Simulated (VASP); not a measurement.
Here is a VASP 6.6.1 calculation.

File POSCAR:

```
LaTe
1.0
    0.0000000000      3.2180000000      3.2180000000
    3.2180000000      0.0000000000      3.2180000000
    3.2180000000      3.2180000000      0.0000000000
La Te
1 1
Direct
    0.0000000000      0.0000000000      0.0000000000
    0.5000000000      0.5000000000      0.5000000000
```

File INCAR.step1:

```
SYSTEM = LaTe
PREC = Accurate ; ENCUT = 520
EDIFF = 1E-6 ; ISMEAR = -1
SIGMA = 0.05 ; LREAL = .False.
LASPH = .True. ; NELM = 60
ALGO = Fast ; ISIF = 2
LWAVE = .False. ; LCHARG = .True.
LMAXMIX = 6 ; NBANDS = 16
```

The input KPOINTS.step1:

```
Automatic mesh
0
Gamma
  7 7 7
  0 0 0
```

The input INCAR.step2:

```
SYSTEM = LaTe
PREC = Accurate ; ENCUT = 520
EDIFF = 1E-6 ; ISMEAR = 0
SIGMA = 0.05 ; LREAL = .False.
LASPH = .True. ; NELM = 60
ALGO = Fast ; ISIF = 2
LWAVE = .False. ; LCHARG = .False.
LMAXMIX = 6 ; NBANDS = 16
ICHARG = 11
```

The input KPOINTS.step2:

```
path GXWKGLUWLK,UX
10
line-mode
reciprocal
 0.0000000000  0.0000000000  0.0000000000  G
 0.5000000000  0.0000000000  0.5000000000  X

 0.5000000000  0.0000000000  0.5000000000  X
 0.5000000000  0.2500000000  0.7500000000  W

 0.5000000000  0.2500000000  0.7500000000  W
 0.3750000000  0.3750000000  0.7500000000  K

 0.3750000000  0.3750000000  0.7500000000  K
 0.0000000000  0.0000000000  0.0000000000  G

 0.0000000000  0.0000000000  0.0000000000  G
 0.5000000000  0.5000000000  0.5000000000  L

 0.5000000000  0.5000000000  0.5000000000  L
 0.6250000000  0.2500000000  0.6250000000  U

 0.6250000000  0.2500000000  0.6250000000  U
 0.5000000000  0.2500000000  0.7500000000  W

 0.5000000000  0.2500000000  0.7500000000  W
 0.5000000000  0.5000000000  0.5000000000  L

 0.5000000000  0.5000000000  0.5000000000  L
 0.3750000000  0.3750000000  0.7500000000  K

 0.6250000000  0.2500000000  0.6250000000  U
 0.5000000000  0.0000000000  0.5000000000  X
```

Potentials or basis: VASP PAW LDA potentials, release 64 (La, Te).

Run with:

```bash
$ cat potpaw_LDA.64/La/POTCAR potpaw_LDA.64/Te/POTCAR > POTCAR
$ cp INCAR.step1 INCAR
$ cp KPOINTS.step1 KPOINTS
$ mpirun -np 1 vasp_std > vasp.out
$ cp INCAR.step2 INCAR
$ cp KPOINTS.step2 KPOINTS
$ mpirun -np 1 vasp_std > vasp.out
```

What does it give for the band gap along the path?

None (metal or under the smearing width).

Levels at the corners of the path, in eV from the Fermi level:
| point | band 6 | band 7 | band 8 | band 9 | band 10 | band 11 | band 12 | band 13 |
| --- | --- | --- | --- | --- | --- | --- | --- | --- |
| Γ | -2.33 | -2.33 | -2.33 | -0.06 | -0.06 | -0.06 | 0.61 | 0.62 |
| X | -3.66 | -2.73 | -2.73 | -1.65 | 1.10 | 1.11 | 1.18 | 1.18 |
| X | -3.66 | -2.73 | -2.73 | -1.65 | 1.10 | 1.11 | 1.18 | 1.18 |
| W | -4.04 | -3.52 | -3.52 | 0.38 | 0.38 | 1.14 | 1.14 | 1.19 |
| W | -4.04 | -3.52 | -3.52 | 0.38 | 0.38 | 1.14 | 1.14 | 1.19 |
| K | -3.99 | -3.62 | -3.36 | -0.44 | 1.00 | 1.04 | 1.15 | 1.19 |
| K | -3.99 | -3.62 | -3.36 | -0.44 | 1.00 | 1.04 | 1.15 | 1.19 |
| Γ | -2.33 | -2.33 | -2.33 | -0.06 | -0.06 | -0.06 | 0.61 | 0.62 |
| Γ | -2.33 | -2.33 | -2.33 | -0.06 | -0.06 | -0.06 | 0.61 | 0.61 |
| L | -5.27 | -3.92 | -3.92 | 0.68 | 1.01 | 1.01 | 1.22 | 1.22 |
| L | -5.27 | -3.92 | -3.92 | 0.68 | 1.01 | 1.01 | 1.22 | 1.22 |
| U | -3.99 | -3.62 | -3.36 | -0.44 | 1.00 | 1.04 | 1.15 | 1.19 |
| U | -3.99 | -3.62 | -3.36 | -0.44 | 1.00 | 1.04 | 1.15 | 1.19 |
| W | -4.04 | -3.52 | -3.52 | 0.38 | 0.38 | 1.14 | 1.14 | 1.19 |
| W | -4.04 | -3.52 | -3.52 | 0.38 | 0.38 | 1.14 | 1.14 | 1.19 |
| L | -5.27 | -3.92 | -3.92 | 0.68 | 1.01 | 1.01 | 1.22 | 1.22 |
| L | -5.27 | -3.92 | -3.92 | 0.68 | 1.01 | 1.01 | 1.22 | 1.22 |
| K | -3.99 | -3.62 | -3.36 | -0.44 | 1.00 | 1.04 | 1.15 | 1.19 |
| U | -3.99 | -3.62 | -3.36 | -0.44 | 1.00 | 1.04 | 1.15 | 1.19 |
| X | -3.66 | -2.73 | -2.73 | -1.65 | 1.10 | 1.11 | 1.18 | 1.18 |

Caveat: the log is that of the step along the path at fixed density, whose energy, stress, charges and moments have no meaning; spin-orbit coupling is left out, which moves the levels of the heavy elements.

Timing: the LDA band structure behind this (2 atoms in its input) took 7.1 min of wall time on one MPI rank of Intel Xeon Platinum 8175M (Skylake/Cascade Lake). The host was shared with other jobs, which can slow a run.
